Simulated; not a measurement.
H2S on a (100) slab of Rh (Fm-3m (No. 225)), 4 planes, outer planes Rh (top) and Rh (bottom), 1 a cell of 29.3 Å², relaxed and still whole (its atoms last):

```xyz
19
Lattice="5.4163 0.0000 0.0000 0.0000 5.4163 0.0000 0.0000 0.0000 24.7216" Properties=species:S:1:pos:R:3 pbc="T T T"
Rh    1.3541    1.3541    8.0000
Rh    1.3541    4.0623    8.0000
Rh    4.0623    1.3541    8.0000
Rh    4.0623    4.0623    8.0000
Rh    2.7082    2.7082    9.9150
Rh    2.7082    0.0000    9.9150
Rh    0.0000    2.7082    9.9150
Rh    0.0000    0.0000    9.9150
Rh    4.0757    4.0619   11.8307
Rh    4.0621    1.3541   11.8332
Rh    1.3406    4.0626   11.8307
Rh    1.3542    1.3541   11.8332
Rh    0.0003   -0.0619   13.7857
Rh   -0.0003    2.7701   13.7857
Rh    2.7080   -0.0039   13.6534
Rh    2.7083    2.7121   13.6534
S     0.0000    1.3541   15.5164
H    -0.9972    1.3521   16.4598
H     0.9972    1.3560   16.4598
```

These are results of an electronic-structure code, DFT PBE, scalar-relativistic, plane waves, PAW, not measurements. Cutoff 420 eV; k points 4×4×1 on the computed 19-atom cell (Γ-centred); Gaussian smearing, width 0.10 eV; no spin polarisation. A dipole correction removes the field between periodic images along c.

It binds with 0.99 eV a molecule against the clean slab and the free molecule (no zero-point or thermal terms); its shortest contact is S–Rh 2.24 Å. Take first-order desorption with no barrier to adsorption, no reaction on the face and an assumed prefactor of 10^13 s⁻¹.

(1) How long does a molecule stay at 573 K?

(2) Where does its peak lie in a desorption experiment heated at 2 K/s?

(3) Another start (upright) ends as H + HS with E_ads = -2.33 eV (negative is bound). What does this add?

This functional has no dispersion correction, so weak binding is underestimated.

Results:

(1) τ = ν⁻¹·exp(E/k_BT) with k_BT = 0.0494 eV: E/k_BT = 20.0, so τ ≈ 5×10^-5 s. At about one hit a site a second (10⁻⁶ mbar) the coverage is near τ × 1 s⁻¹, so a layer needs roughly 2×10^-2 mbar.

(2) The peak obeys E/(k_B·T_p²) = (ν/β)·exp(−E/k_BT_p). Solving gives T_p ≈ 363 K (E/k_BT_p = 31.7). An error of 0.1 eV in E moves it by about 37 K, and larger molecules have larger prefactors, which lowers it.

(3) The reacted state lies 1.34 eV below the whole molecule, and a relaxation reached it with no barrier from that start. The whole molecule may then be a precursor, and τ and T_p above hold only if it doesn't react first.

Cost: 6 runs of about 2.8 core-hours in all, on Intel Xeon Processor @ 2.50GHz (Skylake/Cascade Lake) (shared hosts).